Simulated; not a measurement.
TaF3:

```
CELL_PARAMETERS angstrom
3.90120 0.00000 0.00000
0.00000 3.90120 0.00000
0.00000 0.00000 3.90120
ATOMIC_POSITIONS crystal
Ta 0.00000 0.00000 0.00000
F 0.00000 0.00000 0.50000
F 0.00000 0.50000 0.00000
F 0.50000 0.00000 0.00000
```

* Program: an electronic-structure code
* Task: relaxation of cell and atoms
* Functional: PBEsol
* Potentials or basis: built-in PAW
* Cutoff: 420 eV (not typed: the program's choice for these potentials)
* k mesh: 5 × 5 × 5
* Occupations: fermi-dirac, width 0.05 eV
* Spin: no spin polarisation

At the start: volume 14.84 Å³/atom.

Q: How do energy, volume and symmetry change on relaxing?

A: It ends after 8 steps and the volume is 16.91 Å³/atom (+13.9 %); space group Pm-3m (No. 221, to 0.05 Å).

The path:
```tsv
step	energy change (eV)	largest force (eV/Å)	volume (Å³)
1	0.0000	0.0000	59.37
2	-0.4063	0.0000	66.07
3	-0.4076	0.0000	66.69
4	-0.4073	0.0000	66.79
5	-0.4661	0.0000	66.79
6	-0.4674	0.0000	67.51
7	-0.4670	0.0000	67.63
8	-0.4702	0.0000	67.63
```

Final structure:
```
Ta F
1.0
     4.07434    0.00000    0.00000
     0.00000    4.07434    0.00000
     0.00000    0.00000    4.07434
Ta F
1 3
Direct
  0.00000 0.00000 0.00000
  0.00000 0.00000 0.50000
  0.00000 0.50000 0.00000
  0.50000 0.00000 0.00000
```

Caveat: the plane-wave basis is chosen anew once the cell has moved, so the energies of steps on either side of that aren't comparable; the pressure holds a Pulay correction of +0.6 GPa for the finite cutoff; the PAW data sets come from PBE, with cores solved anew for the run's functional, which leaves a small shift of forces and pressure.

Time and hardware: the PBEsol cell relaxation behind this (4 atoms in its input) took 5.8 s of wall time on 2 threads of Arm Neoverse V1, with a peak memory of 0.31 GiB. Command: `dft run input.yaml --threads 2 --pin off --max-ram 5632MiB --backend cpu --events-out ev --progress --plain --runs-dir out`. The host was shared with other jobs. The program was a development build.
